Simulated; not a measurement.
**Eu on a Ba site in BaO**

Computed with a plane-wave PAW code (scalar-relativistic, PAW set soft_2): PBE+U (Eu 6 eV), collinear spin, 420 eV cutoff, k-mesh 2×2×2 shifted by half a step. The host itself was relaxed with PBE.

The relaxed host crystal (Kohn–Sham gap 2.10 eV):

```xyz
2
Lattice="0.0000 2.7870 2.7870 2.7870 0.0000 2.7870 2.7870 2.7870 0.0000" Properties=species:S:1:pos:R:3 pbc="T T T"
Ba    0.0000    0.0000    0.0000
O     2.7870    2.7870    2.7870
```

Supercell of 32 atoms, rows of the matrix [[-1,-1,-1],[3,-1,-1],[-1,-1,3]] times the cell vectors; Eu on a Ba site at (0.000, 0.000, 0.000) in fractions of the cell above. Atoms are relaxed at the host's cell, from a start shaken by 0.03 Å near the defect.

Distances from the Eu atom (Å), by shell of the perfect crystal:

```csv
shell,perfect crystal,"relaxed, charge 0"
6 O,2.79,2.70 (2.55 to 2.86)
```

```csv
charge,moment of the cell (μB),moment on Eu (μB),4f electrons on Eu,gap of the cell on the mesh (eV),carriers
0,7.00,6.75,7.0,1.88,none in the bands
```

On this mesh the host's own supercell has a gap of 2.41 eV.

The moment on Eu matches Eu2+ (4f7) at charge 0.

No formation energy is given, since the elements' reference energies were found without the U used here.

Caveats: open f or d shells may hold a state above the lowest; semilocal functionals make gaps too small, which shifts levels too; small supercell, so energies and levels can be off by tenths of an eV; one random start near the defect, so other minima are possible.

Europium enters BaO as an isovalent substituent: Eu2+ replaces Ba2+, leaving no carriers, and the cell moment of 7.00 μB is that of a half-filled, high-spin 4f shell. The mean Eu–O distance shrinks from 2.79 to 2.70 Å because Eu2+ is smaller than Ba2+, while the surrounding lattice resists a fuller collapse of the cage. The spread from 2.55 to 2.86 Å is unlikely to be a Jahn–Teller effect, since the 4f7 shell is orbitally non-degenerate. It more probably reflects an undersized ion shifting or distorting its cage to strengthen some bonds at the expense of others.

The gap on the mesh falls from 2.41 to 1.88 eV, which suggests that Eu adds states at a band edge. Filled 4f states above the O 2p band are the likely origin, though their position depends directly on U, and Eu 5d character at the conduction edge could also contribute. The reduced gap is not a 4f–5d excitation energy, which would also involve electron–hole attraction and multiplet structure.

Run times: 5 of the runs behind this needed 5.5 s to 22 min of wall time each (median 18 s), on 8 threads of AMD EPYC (Zen 3). Among them: PBE cell relaxation (2 atoms), 10 s; PBE single point (32 atoms), 18 s; PBE phonon run, 34 s; PBE+U relaxation (32 atoms), 22 min. Launch command: `dft run input.yaml --threads 8 --pin off --max-ram 14336MiB --backend cpu --events-out ev --progress --plain --runs-dir out`. This isn't a like-for-like benchmark. The machines were shared with other jobs. The program was a development build.
